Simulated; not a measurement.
# MgSe: energy along a strain

MgSe, F-43m, a = 5.938 Å (as given, not relaxed at this level: 1.4 GPa). This isn't the usual stable structure of the compound. The program: PBE, PAW, 420 eV, Γ-centred 8×8×8 mesh on 2 atoms, Gaussian smearing 0.05 eV; no spin polarisation. Cell vectors (Å): 0.000 2.969 2.969; 2.969 0.000 2.969; 2.969 2.969 0.000. The cell is strained by x per cent times the pattern (0 0 0 0 0 1) in the order xx yy zz yz xz xy (engineering shears), with fractional coordinates held. y is the free energy over the start, V0 = 26.170 Å³/atom. Symmetry makes y even in x.

| x (%) | y (meV/atom) |
| --- | --- |
| -6.00 | ? |
| -3.00 | 3.32 |
| 0.00 | 0.00 |
| 1.50 | 0.83 |
| 2.25 | 1.87 |
| 3.75 | 5.18 |
| 4.50 | 7.47 |
| 5.25 | 10.17 |

Problem. Fit y = c2 x² + c4 x⁴ to the other rows, get the stiffness along the pattern, and predict the missing energy.

Solution. Least squares on the rows shown. y = 0.3685 x² + 1.682×10⁻⁵ x⁴. The clamped-ion stiffness p·C·p = 2 × 3.685 eV × 160.2 / 26.170 Å³ = 45 GPa, which is C66 in these axes (C44 of the cubic crystal) (second derivative at the start, which stands under stress). At x = -6.00 the fit asked for gives 13.29 meV/atom. The run gave 13.30 meV/atom, so the fit is 0.01 meV/atom too low, a small miss on the scale of the series.

Cost: 8 of the runs behind this (PBE single point; inputs of 2 atoms) took 2.2 to 6.3 s of wall time each (median 6.1 s), on one thread (processor not recorded). The program was a development build.
